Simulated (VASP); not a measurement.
Te2Pd (Merenskyite):

```
Te Pd
1.0
     4.15512    0.00000    0.00000
    -2.07756    3.59844    0.00000
     0.00000    0.00000    5.26749
Te Pd
2 1
Cartesian
  0.0000 2.3990 1.3849
  2.0776 1.1995 3.8826
  0.0000 0.0000 0.0000
```

The cell isn't the ideal one: a relaxed cell with its volume scaled by 1.04.

| Quantity | Value |
| --- | --- |
| Program | VASP 6.6.1 |
| Task | relaxation of shape and atoms at fixed volume |
| Functional | PBE |
| Potentials or basis | VASP PAW PBE potentials, release 64 (Te, Pd) |
| Cutoff | 600 eV |
| k mesh | 12 × 12 × 7 |
| Occupations | methfessel-paxton, width 0.1 eV |
| Spin | no spin polarisation |

At the start: pressure -2.9 GPa; volume 26.25 Å³/atom.

**Question.** Where does the relaxation end?

**Answer.** Over 6 steps the energy falls by 3.6 meV/atom; space group P-3m1 (No. 164, to 0.05 Å).

The path:
| step | energy change (eV) | largest force (eV/Å) | pressure (GPa) |
| --- | --- | --- | --- |
| 1 | 0.0000 | 0.2330 | -2.86 |
| 2 | -0.0053 | 0.1634 | -2.56 |
| 3 | -0.0106 | 0.0229 | -1.87 |
| 4 | -0.0107 | 0.0064 | -1.72 |
| 5 | -0.0107 | 0.0110 | -1.69 |
| 6 | -0.0108 | 0.0071 | -1.69 |

Final structure:
```
Te Pd
1.0
     4.12998    0.00000    0.00000
    -2.06499    3.57667    0.00000
     0.00000    0.00000    5.33180
Te Pd
2 1
Cartesian
  0.0000 2.3844 1.3624
  2.0650 1.1922 3.9694
  4.1300 0.0000 0.0000
```

Run time: the PBE relaxation behind this (3 atoms in its input) took 5 min on one MPI rank of Intel Xeon 6975P-C (Granite Rapids). Launch command: `mpirun -np 1 vasp_std > vasp.out`. The host was shared with other jobs.
